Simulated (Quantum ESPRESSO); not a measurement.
# MnPt (P4/mmm) in Quantum ESPRESSO: further runs

The runs below take MnPt through phonons, energy-loss spectrum, Wannier functions, with PBEsol, PBE, LDA.

All numbers are computed with Quantum ESPRESSO 7.5; they aren't measurements. Logs are shortened: lines on timing, memory, paths and dates and some standing lists are left out, and cuts for length are marked.

## 1. The structure

The structure is tetragonal, space group P4/mmm (No. 123). Conventional cell: a = 2.830 Å, b = 2.830 Å, c = 3.660 Å, α = 90.00°, β = 90.00°, γ = 90.00°. Around Pt (site symmetry 4/mmm) lie 8 Mn at 2.71 Å and 4 Pt at 2.83 Å. Mn (site symmetry 4/mmm) is surrounded by 8 Pt at 2.71 Å and 4 Mn at 2.83 Å.

## 2. Phonons, PBEsol, collinear spin, ferromagnetic start

The input, pw.in:

```
&CONTROL
  calculation = 'scf'
  prefix = 'pwscf'
  outdir = './tmp'
  pseudo_dir = './pseudo'
  tprnfor = .true.
  tstress = .true.
  disk_io = 'low'
/
&SYSTEM
  ibrav = 0
  nat = 2
  ntyp = 2
  ecutwfc = 45
  ecutrho = 360
  nbnd = 26
  occupations = 'smearing'
  smearing = 'gaussian'
  degauss = 0.01469973
  nspin = 2
  starting_magnetization(1) = 0
  starting_magnetization(2) = 0.2667
/
&ELECTRONS
  conv_thr = 4d-10
  electron_maxstep = 120
  mixing_beta = 0.3
/
ATOMIC_SPECIES
Pt   195.0840 pt_pbesol_v1.4.uspp.F.UPF
Mn    54.9380 mn_pbesol_v1.5.uspp.F.UPF
CELL_PARAMETERS angstrom
   2.8300000000    0.0000000000    0.0000000000
   0.0000000000    2.8300000000    0.0000000000
   0.0000000000    0.0000000000    3.6600000000
ATOMIC_POSITIONS crystal
Pt     0.5000000000    0.5000000000    0.5000000000
Mn     0.0000000000    0.0000000000    0.0000000000
K_POINTS automatic
6 6 5 0 0 0
```

The input, relax.in:

```
&CONTROL
  calculation = 'vc-relax'
  prefix = 'pwscf'
  outdir = './tmp'
  pseudo_dir = './pseudo'
  tprnfor = .true.
  tstress = .true.
  disk_io = 'low'
  nstep = 40
  forc_conv_thr = 0.0001
  etot_conv_thr = 1d-06
/
&SYSTEM
  ibrav = 0
  nat = 2
  ntyp = 2
  ecutwfc = 45
  ecutrho = 360
  nbnd = 26
  occupations = 'smearing'
  smearing = 'gaussian'
  degauss = 0.01469973
  nspin = 2
  starting_magnetization(1) = 0
  starting_magnetization(2) = 0.2667
/
&ELECTRONS
  conv_thr = 4d-10
  electron_maxstep = 120
  mixing_beta = 0.3
/
&IONS
  ion_dynamics = 'bfgs'
/
&CELL
  cell_dynamics = 'bfgs'
  press = 0
  press_conv_thr = 0.2
/
ATOMIC_SPECIES
Pt   195.0840 pt_pbesol_v1.4.uspp.F.UPF
Mn    54.9380 mn_pbesol_v1.5.uspp.F.UPF
CELL_PARAMETERS angstrom
   2.8300000000    0.0000000000    0.0000000000
   0.0000000000    2.8300000000    0.0000000000
   0.0000000000    0.0000000000    3.6600000000
ATOMIC_POSITIONS crystal
Pt     0.5000000000    0.5000000000    0.5000000000
Mn     0.0000000000    0.0000000000    0.0000000000
K_POINTS automatic
6 6 5 0 0 0
```

The input, scf2.in:

```
&CONTROL
  calculation = 'scf'
  prefix = 'pwscf'
  outdir = './tmp'
  pseudo_dir = './pseudo'
  tprnfor = .true.
  tstress = .true.
  disk_io = 'low'
/
&SYSTEM
  ibrav = 0
  nat = 2
  ntyp = 2
  ecutwfc = 45
  ecutrho = 360
  nbnd = 26
  occupations = 'smearing'
  smearing = 'gaussian'
  degauss = 0.01469973
  nspin = 2
  starting_magnetization(1) = 0
  starting_magnetization(2) = 0.2667
/
&ELECTRONS
  conv_thr = 1d-13
  electron_maxstep = 120
  mixing_beta = 0.3
  startingpot = 'file'
  startingwfc = 'file'
/
ATOMIC_SPECIES
Pt   195.0840 pt_pbesol_v1.4.uspp.F.UPF
Mn    54.9380 mn_pbesol_v1.5.uspp.F.UPF
CELL_PARAMETERS angstrom
   2.7986195157    0.0000000000    0.0000000000
   0.0000000000    2.7986195157    0.0000000000
   0.0000000000    0.0000000000    3.6250488098
ATOMIC_POSITIONS crystal
Pt     0.5000000000    0.5000000000    0.5000000000
Mn     0.0000000000    0.0000000000    0.0000000000
K_POINTS automatic
6 6 5 0 0 0
```

The input, ph.in:

```
phonons of MnPt
&INPUTPH
  prefix = 'pwscf'
  outdir = './tmp'
  tr2_ph = 1d-16
  fildyn = 'dyn'
  niter_ph = 60
  alpha_mix(1) = 0.4
/
0.0000000000 0.0000000000 0.0000000000
```

The input, dynmat.in:

```
&INPUT
  fildyn = 'dyn'
  asr = 'crystal'
  filout = 'dynmat.disp'
  fileig = 'dynmat.eig'
/
```

Potentials or basis: GBRV 1.5 PBEsol.

Run with:

```sh
> OMP_NUM_THREADS=1 pw.x -in pw.in > pw.out
> OMP_NUM_THREADS=1 pw.x -in relax.in > relax.out
> OMP_NUM_THREADS=1 pw.x -in scf2.in > scf2.out
> OMP_NUM_THREADS=1 ph.x -in ph.in > ph.out
> OMP_NUM_THREADS=1 dynmat.x -in dynmat.in > dynmat.out
```

pw.out:

```text
This program is part of the open-source Quantum ESPRESSO suite
     for quantum simulation of materials; please cite
[... 9 lines left out ...]
     --------------------
     sticks:   dense  smooth     PW     G-vecs:    dense   smooth      PW
     Sum         821     421    137                22789     8097    1489

     Using Slab Decomposition

     bravais-lattice index     =            0
     lattice parameter (alat)  =       5.3479  a.u.
     unit-cell volume          =     197.8111 (a.u.)^3
     number of atoms/cell      =            2
     number of atomic types    =            2
     number of electrons       =        31.00
     number of Kohn-Sham states=           26
     kinetic-energy cutoff     =      45.0000  Ry
     charge density cutoff     =     360.0000  Ry
     scf convergence threshold =      4.0E-10
     mixing beta               =       0.3000
     number of iterations used =            8  plain     mixing
     Exchange-correlation= SLA  PW   PSX  PSC
                           (   1   4  10   8   0   0   0)

     celldm(1)=   5.347925  celldm(2)=   0.000000  celldm(3)=   0.000000
     celldm(4)=   0.000000  celldm(5)=   0.000000  celldm(6)=   0.000000

     crystal axes: (cart. coord. in units of alat)
               a(1) = (   1.000000   0.000000   0.000000 )
               a(2) = (   0.000000   1.000000   0.000000 )
               a(3) = (   0.000000   0.000000   1.293286 )

     reciprocal axes: (cart. coord. in units 2 pi/alat)
               b(1) = (  1.000000  0.000000  0.000000 )
               b(2) = (  0.000000  1.000000  0.000000 )
               b(3) = (  0.000000  0.000000  0.773224 )

     PseudoPot. # 1 for Pt read from file:
     pt_pbesol_v1.4.uspp.F.UPF
     Pseudo is Ultrasoft + core correction, Zval = 16.0
     Generated by new atomic code, or converted to UPF format
     Using radial grid of  985 points,  6 beta functions with:
                l(1) =   0
                l(2) =   0
                l(3) =   1
                l(4) =   1
                l(5) =   2
                l(6) =   2
     Q(r) pseudized with  8 coefficients,  rinner =    1.300   1.300   1.300
                                                       1.300   1.300

     PseudoPot. # 2 for Mn read from file:
     mn_pbesol_v1.5.uspp.F.UPF
     Pseudo is Ultrasoft + core correction, Zval = 15.0
     Generated by new atomic code, or converted to UPF format
     Using radial grid of  859 points,  6 beta functions with:
                l(1) =   0
                l(2) =   0
                l(3) =   1
                l(4) =   1
                l(5) =   2
                l(6) =   2
     Q(r) pseudized with  8 coefficients,  rinner =    0.950   0.950   0.950
                                                       0.950   0.950

     atomic species   valence    mass     pseudopotential
     Pt               16.00   195.08400     Pt( 1.00)
     Mn               15.00    54.93800     Mn( 1.00)

     Starting magnetic structure
     atomic species   magnetization
     Pt              0.000
     Mn              0.267

     16 Sym. Ops., with inversion, found

   Cartesian axes

     site n.     atom                  positions (alat units)
         1        Pt     tau(   1) = (   0.5000000   0.5000000   0.6466431  )
         2        Mn     tau(   2) = (   0.0000000   0.0000000   0.0000000  )

     number of k points=    30  Gaussian smearing, width (Ry)=  0.0147
                       cart. coord. in units 2pi/alat
        k(    1) = (   0.0000000   0.0000000   0.0000000), wk =   0.0055556
        k(    2) = (   0.0000000   0.0000000   0.1546448), wk =   0.0111111
        k(    3) = (   0.0000000   0.0000000   0.3092896), wk =   0.0111111
        k(    4) = (   0.0000000   0.1666667   0.0000000), wk =   0.0222222
        k(    5) = (   0.0000000   0.1666667   0.1546448), wk =   0.0444444
        k(    6) = (   0.0000000   0.1666667   0.3092896), wk =   0.0444444
[... 22 lines left out ...]
        k(   29) = (  -0.5000000  -0.5000000   0.1546448), wk =   0.0111111
        k(   30) = (  -0.5000000  -0.5000000   0.3092896), wk =   0.0111111

     Dense  grid:    22789 G-vectors     FFT dimensions: (  36,  36,  45)

     Smooth grid:     8097 G-vectors     FFT dimensions: (  24,  24,  30)

     Check: negative core charge=   -0.000011
     Generating pointlists ...
     new r_m :   0.3953 (alat units)  2.1138 (a.u.) for type    1
     new r_m :   0.3953 (alat units)  2.1138 (a.u.) for type    2

     Initial potential from superposition of free atoms

     starting charge      29.9999, renormalised to      31.0000

     negative rho (up, down):  9.374E-02 9.393E-02
     Starting wfcs are   25 randomized atomic wfcs +    1 random wfcs

     Self-consistent Calculation

     iteration #  1     ecut=    45.00 Ry     beta= 0.30
     Davidson diagonalization with overlap
     ethr =  1.00E-02,  avg # of iterations =  4.6

     negative rho (up, down):  8.887E-02 8.881E-02

     total energy              =    -421.30750393 Ry
     estimated scf accuracy    <       2.42879908 Ry

     total magnetization       =     2.74 Bohr mag/cell
     absolute magnetization    =     2.91 Bohr mag/cell

     iteration #  2     ecut=    45.00 Ry     beta= 0.30
     Davidson diagonalization with overlap
     ethr =  7.83E-03,  avg # of iterations =  1.9

     negative rho (up, down):  8.891E-02 8.841E-02

     total energy              =    -421.45158679 Ry
     estimated scf accuracy    <       0.81164812 Ry

     total magnetization       =     3.48 Bohr mag/cell
     absolute magnetization    =     3.51 Bohr mag/cell

     iteration #  3     ecut=    45.00 Ry     beta= 0.30
     Davidson diagonalization with overlap
     ethr =  2.62E-03,  avg # of iterations =  1.8

     negative rho (up, down):  8.803E-02 8.710E-02
[... 112 lines left out ...]
     total magnetization       =     4.13 Bohr mag/cell
     absolute magnetization    =     4.22 Bohr mag/cell

     iteration # 13     ecut=    45.00 Ry     beta= 0.30
     Davidson diagonalization with overlap
     ethr =  1.02E-11,  avg # of iterations =  3.8

     negative rho (up, down):  8.832E-02 8.446E-02

     total energy              =    -421.66928767 Ry
     estimated scf accuracy    <          1.6E-09 Ry

     total magnetization       =     4.13 Bohr mag/cell
     absolute magnetization    =     4.22 Bohr mag/cell

     iteration # 14     ecut=    45.00 Ry     beta= 0.30
     Davidson diagonalization with overlap
     ethr =  5.19E-12,  avg # of iterations =  1.1

     negative rho (up, down):  8.832E-02 8.446E-02

     Magnetic moment per site  (integrated on atomic sphere of radius R)
     atom   1 (R=0.395)  charge= 13.8809  magn=  0.3679
     atom   2 (R=0.395)  charge= 13.6127  magn=  3.6760

     End of self-consistent calculation

 ------ SPIN UP ------------

          k = 0.0000 0.0000 0.0000 (  1019 PWs)   bands (ev):

   -61.9637 -34.0579 -34.0169 -34.0169 -30.7884 -30.7738 -30.7738   9.3987
    12.7281  12.8610  15.5014  15.5014  16.2071  16.8237  17.4951  18.3590
    18.7027  18.7027  21.6108  29.0195  29.1652  29.1652  35.1784  36.3004
    36.8863  38.9360

          k = 0.0000 0.0000 0.1546 (  1003 PWs)   bands (ev):

   -61.9637 -34.0578 -34.0161 -34.0161 -30.7941 -30.7747 -30.7747   9.9154
    12.9360  13.0379  15.6856  15.6856  15.9371  16.9563  17.2869  18.2018
    18.2103  18.2103  19.5664  30.2564  30.2564  31.6476  34.2858  36.6974
    37.8064  38.5243

          k = 0.0000 0.0000 0.3093 (   998 PWs)   bands (ev):

   -61.9636 -34.0576 -34.0147 -34.0147 -30.8034 -30.7762 -30.7762  11.1311
    13.2180  13.4136  15.4144  16.2129  16.2129  16.7018  17.1401  17.2481
    17.2481  17.3067  17.8115  32.8847  32.8847  33.6875  34.2780  36.3562
    36.3562  37.0787

          k = 0.0000 0.1667 0.0000 (  1007 PWs)   bands (ev):

   -61.9613 -34.0666 -34.0512 -34.0124 -30.8004 -30.7888 -30.7724  10.0405
    13.0317  13.3035  15.2485  15.7077  16.3391  16.6459  17.4460  17.4641
    17.8537  18.4862  23.5698  26.1639  29.2030  30.3903  35.1133  35.6874
    38.1657  40.0022

          k = 0.0000 0.1667 0.1546 (  1011 PWs)   bands (ev):
[... 160 lines left out ...]
          k =-0.5000-0.5000 0.0000 (  1000 PWs)   bands (ev):

   -61.9448 -34.1986 -34.1986 -34.0125 -30.8626 -30.8626 -30.7798  12.3126
    13.1100  13.3838  13.3838  17.9300  18.0062  18.4020  18.7910  18.8421
    18.8421  19.7635  19.7635  25.3220  28.1503  30.0277  30.6955  30.6955
    32.5231  38.6048

          k =-0.5000-0.5000 0.1546 (   996 PWs)   bands (ev):

   -61.9448 -34.1969 -34.1969 -34.0153 -30.8647 -30.8647 -30.7815  12.5756
    13.5437  13.5437  13.5959  17.2089  17.2089  17.7622  17.9312  18.1284
    18.7938  21.8606  21.8606  25.3470  27.3440  29.8136  29.8136  29.9130
    30.0834  40.0039

          k =-0.5000-0.5000 0.3093 (  1008 PWs)   bands (ev):

   -61.9447 -34.1942 -34.1942 -34.0199 -30.8682 -30.8682 -30.7843  13.0857
    13.9442  13.9442  14.7214  15.8520  15.8520  17.2623  17.3324  17.9330
    18.7983  24.5496  24.5496  25.5651  26.3968  27.2350  27.6942  27.6942
    30.0475  41.7598

 ------ SPIN DOWN ----------

          k = 0.0000 0.0000 0.0000 (  1019 PWs)   bands (ev):

   -57.8063 -33.7677 -33.7108 -33.7108 -26.7413 -26.7062 -26.7062   9.7903
    13.4241  13.4282  16.4596  16.4596  17.7041  19.2686  20.4536  21.3669
    21.4832  21.4832  22.1058  29.7275  29.7275  30.3160  35.3408  37.7768
    37.8227  39.2136

          k = 0.0000 0.0000 0.1546 (  1003 PWs)   bands (ev):

   -57.8062 -33.7692 -33.7103 -33.7103 -26.7464 -26.7068 -26.7068  10.2873
    13.5363  13.6324  16.5308  16.5308  17.7602  19.0101  19.5930  20.8864
    21.0160  21.0160  21.2783  30.9054  30.9054  32.7365  35.1485  37.5889
    38.9957  39.0799

          k = 0.0000 0.0000 0.3093 (   998 PWs)   bands (ev):

   -57.8062 -33.7716 -33.7095 -33.7095 -26.7547 -26.7077 -26.7077  11.3867
    13.7372  14.0437  16.6661  16.6661  17.1458  17.8568  18.5827  20.3496
    20.3496  20.3750  21.1294  33.5853  33.5853  34.9650  34.9704  37.2311
    37.2311  37.5630

          k = 0.0000 0.1667 0.0000 (  1007 PWs)   bands (ev):

   -57.8036 -33.7621 -33.7613 -33.7064 -26.7402 -26.7372 -26.7041  10.4381
    13.6538  13.9428  15.9444  16.6204  17.3142  19.3613  19.9220  20.4240
    20.9611  21.2964  24.6005  26.9837  30.4457  31.0622  35.9834  36.0837
    38.7016  40.3399

          k = 0.0000 0.1667 0.1546 (  1011 PWs)   bands (ev):
[... 160 lines left out ...]
          k =-0.5000-0.5000 0.0000 (  1000 PWs)   bands (ev):

   -57.7848 -33.8930 -33.8930 -33.7264 -26.8112 -26.8112 -26.7238  12.8083
    14.0946  14.2296  14.2296  19.1998  20.2464  20.2755  20.2755  21.5397
    21.5873  21.5873  21.8922  26.5401  29.5112  31.1014  31.2424  31.2424
    32.5917  38.9433

          k =-0.5000-0.5000 0.1546 (   996 PWs)   bands (ev):

   -57.7847 -33.8921 -33.8921 -33.7293 -26.8126 -26.8126 -26.7261  13.0042
    14.2693  14.2693  14.6908  19.0991  19.0991  19.2026  19.8171  21.3427
    21.8940  23.3115  23.3115  26.3524  28.8627  30.3627  30.5159  30.5159
    30.9417  40.7086

          k =-0.5000-0.5000 0.3093 (  1008 PWs)   bands (ev):

   -57.7846 -33.8906 -33.8906 -33.7339 -26.8150 -26.8150 -26.7300  13.3529
    14.3445  14.3445  16.3168  18.1782  18.1782  18.3695  19.2073  20.9572
    21.8970  25.7873  25.7873  25.9314  28.0547  28.5112  28.6446  28.6446
    30.7391  42.2650

     the Fermi energy is    18.8403 ev

!    total energy              =    -421.66928768 Ry
     estimated scf accuracy    <          4.3E-11 Ry
     smearing contrib. (-TS)   =      -0.00128329 Ry
     internal energy E=F+TS    =    -421.66800439 Ry

     The total energy is F=E-TS. E is the sum of the following terms:
     one-electron contribution =    -119.13134420 Ry
     hartree contribution      =      80.78737867 Ry
     xc contribution           =     -83.08456954 Ry
     ewald contribution        =    -300.23946933 Ry

     total magnetization       =     4.13 Bohr mag/cell
     absolute magnetization    =     4.22 Bohr mag/cell

     convergence has been achieved in  14 iterations

     negative rho (up, down):  8.832E-02 8.446E-02

     Forces acting on atoms (cartesian axes, Ry/au):

     atom    1 type  1   force =     0.00000000    0.00000000    0.00000000
     atom    2 type  2   force =     0.00000000    0.00000000    0.00000000

     Total force =     0.000000     Total SCF correction =     0.000000

     Computing stress (Cartesian axis) and pressure

     negative rho (up, down):  8.832E-02 8.446E-02
          total   stress  (Ry/bohr**3)                   (kbar)     P=      -57.21
  -0.00038400   0.00000000   0.00000000          -56.49        0.00        0.00
   0.00000000  -0.00038400   0.00000000            0.00      -56.49        0.00
   0.00000000   0.00000000  -0.00039866            0.00        0.00      -58.65

=------------------------------------------------------------------------------=
   JOB DONE.
=------------------------------------------------------------------------------=
```

It took 8 min on 1 thread of Arm Neoverse V2, shared host; peak memory 0.14 GiB.

Results:

```
Free energy                                           : -5737.1172 eV
Relaxed volume                                        : 14.20 Å³/atom
Relaxed cell                                          : a = 2.799 Å, b = 2.799 Å, c = 3.625 Å, α = 90.00°, β = 90.00°, γ = 90.00°
Space group after relaxing (to 0.05 Å)                : P4/mmm (No. 123)
Pressure after relaxing                               : -0.1 GPa
Band gap on the k mesh                                : none (metal or under the smearing width)
Net moment                                            : 4.06 μB per cell
Absolute moment                                       : 4.14 μB per cell
Site moments                                          : Pt +0.37; Mn +3.60 μB
Valence electrons inside the program's atomic spheres : Pt 13.88; Mn 13.61
Highest phonon frequency at Γ                         : 237 cm⁻¹
```

The path:
```csv
step,energy change (eV),largest force (eV/Å),pressure (GPa),volume (Å³)
1,0.0000,0.0000,-5.72,29.31
2,-0.0168,0.0000,-0.49,28.47
3,-0.0169,0.0000,0.03,28.39
4,-0.0169,0.0000,0.02,28.39
5,-0.0169,0.0000,0.00,28.39
6,-0.0169,0.0000,0.00,28.39
```

Final structure:
```
Pt Mn
1.0
     2.79862    0.00000    0.00000
     0.00000    2.79862    0.00000
     0.00000    0.00000    3.62505
Pt Mn
1 1
Direct
  0.50000 0.50000 0.50000
  0.00000 0.00000 0.00000
```

Levels at points of the mesh, in eV from the Fermi level:
Spin up:
| k point | band 14 | band 15 | band 16 | band 17 | band 18 | band 19 | band 20 | band 21 |
| --- | --- | --- | --- | --- | --- | --- | --- | --- |
| (0.00, 0.00, 0.00) | -2.03 | -1.32 | -0.43 | -0.05 | -0.05 | 2.80 | 10.54 | 10.54 |
| (0.00, -0.50, 0.00) | -2.89 | -2.09 | -1.93 | -1.62 | 0.36 | 1.35 | 10.97 | 10.98 |
| (-0.50, -0.50, 0.00) | -0.38 | -0.01 | 0.10 | 0.10 | 0.94 | 0.94 | 6.80 | 9.72 |
Spin down:
| k point | band 9 | band 10 | band 11 | band 12 | band 13 | band 14 | band 15 | band 16 | band 17 | band 18 |
| --- | --- | --- | --- | --- | --- | --- | --- | --- | --- | --- |
| (0.00, 0.00, 0.00) | -5.68 | -5.67 | -2.50 | -2.50 | -1.17 | 0.34 | 1.60 | 2.55 | 2.67 | 2.67 |
| (0.00, -0.50, 0.00) | -4.36 | -4.34 | -3.35 | -2.67 | -1.69 | -0.35 | -0.06 | 1.20 | 1.74 | 1.75 |
| (-0.50, -0.50, 0.00) | -4.96 | -4.84 | -4.84 | 0.40 | 1.45 | 1.45 | 1.45 | 2.73 | 2.79 | 2.79 |

Phonon frequencies in cm⁻¹ (negative: imaginary):
```
              q point           frequencies
(0.000, 0.000, 0.000)  -6 -6 -4 179 179 237
```

Optical modes at Γ, degenerate ones joined:
| cm⁻¹ | components | symmetry | active in |
| --- | --- | --- | --- |
| 180 | 2 | Eu | IR |
| 237 | 1 | A2u | IR |

Caveat: the k mesh is coarse (spacing up to 0.37 Å⁻¹), so the values aren't converged; the mesh is thin for the phonons of a metal. Spin-orbit coupling is left out, which matters for the levels of Pt.

(Continued in part 2 of 3.)
